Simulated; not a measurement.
## From the elastic tensor of MnPt at 6 GPa (stress–strain coefficients) to moduli and sound speeds

Theory: DFT PBEsol, scalar-relativistic, plane waves, PAW. Cutoff 420 eV, 14×14×12 k-points (Γ-centred), Gaussian smearing of 0.20 eV. Collinear spin, site moments 3.6, 0.4 μB.

The structure is tetragonal, space group P4/mmm (No. 123). Conventional cell: a = 2.823 Å, b = 2.823 Å, c = 3.491 Å, α = 90.00°, β = 90.00°, γ = 90.00°. Mn (site symmetry 4/mmm) is surrounded by 8 Pt at 2.65 Å and 4 Mn at 2.82 Å. Pt (site symmetry 4/mmm) is surrounded by 8 Mn at 2.65 Å and 4 Pt at 2.82 Å.

In a metal, frequencies and elastic constants depend on the k mesh and the smearing, soft modes and shear constants most. Spin–orbit coupling is left out, which matters for heavy elements. Other phases may be more stable at this pressure.

Relaxed-ion constants (GPa, on the Cartesian axes of the calculation):
```
291.2  64.7 182.6   0.0   0.0   0.0
 64.7 291.2 182.6   0.0   0.0   0.0
182.6 182.6 294.1   0.0   0.0   0.0
  0.0   0.0   0.0 120.8   0.0   0.0
  0.0   0.0   0.0   0.0 120.8   0.0
  0.0   0.0   0.0   0.0   0.0  64.9
```

Density 14.922 g/cm³; 2 atoms in 27.82 Å³.

The values that follow are for a polycrystal of randomly turned grains, by Hill's mean where one number stands. In a crystal this anisotropic the Voigt and Reuss bounds lie far apart, so Hill's mean and the sound speeds and Debye temperature from it are rough.

With S = C⁻¹: B_V = (C11+C22+C33+2(C12+C13+C23))/9, G_V = (C11+C22+C33−C12−C13−C23+3(C44+C55+C66))/15, 1/B_R = S11+S22+S33+2(S12+S13+S23), 15/G_R = 4(S11+S22+S33−S12−S13−S23)+3(S44+S55+S66); Hill is their mean. Then v_l = √((B+4G/3)/ρ), v_t = √(G/ρ), v_m = [(2/v_t³+1/v_l³)/3]^(−1/3) and Θ = (ħ/k_B)·v_m·(6π²n/V)^(1/3) for n atoms in the volume V; E = 9BG/(3B+G), ν = (3B−2G)/(2(3B+G)) and A^U = 5G_V/G_R + B_V/B_R − 6.

| Item | Value |
| --- | --- |
| Bulk modulus, Voigt / Reuss / Hill | 193.0 / 177.8 / 185.4 GPa |
| Shear modulus, Voigt / Reuss / Hill | 91.1 / 70.2 / 80.6 GPa |
| Young's modulus | 211 GPa |
| Poisson ratio | 0.310 |
| Pugh ratio B/G | 2.30 |
| Universal anisotropy index | 1.58 |
| Longitudinal and transverse sound speeds | 4430 and 2325 m/s |
| Debye temperature from the mean sound speed | 322 K |

Cost: 1 run of about 9.6 core-minutes, on Arm Neoverse V1 (shared hosts).

The constants satisfy the elastic stability conditions for a tetragonal crystal, but resistance to shear is very uneven. The softest response is a volume-conserving change of c/a, because the large C13 (182.6 GPa) offsets much of the axial stiffness. This is the Bain strain linking the tetragonal structure to its cubic B2 parent, so the softness probably reflects a shallow energy profile along that path. In the basal plane, C66 is low because this shear leaves the nearest Mn–Mn and Pt–Pt distances unchanged to first order, whereas stretching one a axis and compressing the other alters them directly.

The magnetic state limits the comparison with real MnPt, which at ambient pressure is an antiferromagnet with antiparallel Mn neighbours in the basal plane. A cell with a single Mn atom forces all Mn moments parallel, and the moment on Pt fits that ferromagnetic order. Since exchange in Mn alloys couples strongly to interatomic distances, antiferromagnetic order could shift both c/a and the soft shear constants.
